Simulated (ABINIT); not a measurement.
## RuN: single point with PBE

RuN:

```
Ru N
1.0
     0.00000    2.28214    2.28214
     2.28214    0.00000    2.28214
     2.28214    2.28214    0.00000
Ru N
1 1
Direct
  0.00000 0.00000 0.00000
  0.25000 0.25000 0.25000
```

The cell comes from a database or a generator and needn't be the stable form of this composition.

| Property | Result |
| --- | --- |
| Program | ABINIT 10.8.3 (patched build) |
| Task | single point |
| Functional | PBE |
| Potentials or basis | JTH PAW PBE v2.0 |
| Cutoff | 599 eV |
| k mesh | 8 × 8 × 8 |
| Occupations | fermi-dirac, width 0.05 eV |
| Spin | no spin polarisation |
| Fine-grid cutoff | 1197.3 eV |

The band gap on the k mesh is none (metal or under the smearing width) and the valence electrons inside the program's atomic spheres are Ru 13.80; N 2.52.

Levels at points of the mesh, in eV from the Fermi level:
| k point | band 6 | band 7 | band 8 | band 9 | band 10 | band 11 | band 12 | band 13 | band 14 | band 15 |
| --- | --- | --- | --- | --- | --- | --- | --- | --- | --- | --- |
| (0.00, 0.00, 0.00) | -6.92 | -6.92 | -6.92 | -1.62 | -1.62 | 1.28 | 4.34 | 4.34 | 4.34 | 14.77 |
| (0.50, 0.00, 0.00) | -6.28 | -6.26 | -6.26 | -1.13 | -1.13 | -0.73 | 2.59 | 2.59 | 6.42 | 8.90 |
| (0.50, 0.50, 0.00) | -7.70 | -4.63 | -4.63 | -2.67 | -0.65 | 0.26 | 0.68 | 0.68 | 8.81 | 11.57 |

Run time: 14 s on 1 thread of AMD EPYC 7R43 64-Core Processor (Zen 3) (shared host), peak memory 0.11 GiB.
